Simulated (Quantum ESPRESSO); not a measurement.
# PrSb (Fm-3m) in Quantum ESPRESSO: notebook

The runs below take PrSb through Wannier functions, energy-loss spectrum, with PBE.

All numbers are computed with Quantum ESPRESSO 7.5; they aren't measurements. Logs are shortened: lines on timing, memory, paths and dates and some standing lists are left out, and cuts for length are marked.

**1. The structure**

It takes space group Fm-3m (No. 225, cubic). Conventional cell: a = 6.361 Å, b = 6.361 Å, c = 6.361 Å, α = 90.00°, β = 90.00°, γ = 90.00°. Pr (site symmetry m-3m) is surrounded by 6 Sb at 3.18 Å. Sb (site symmetry m-3m) is surrounded by 6 Pr at 3.18 Å.

[end of part 1 of 3]

Run time: the Quantum ESPRESSO run behind this (2 atoms in its input) took 12 min (wall time) on one thread of Arm Neoverse V1. The host was shared, so the time is rough.
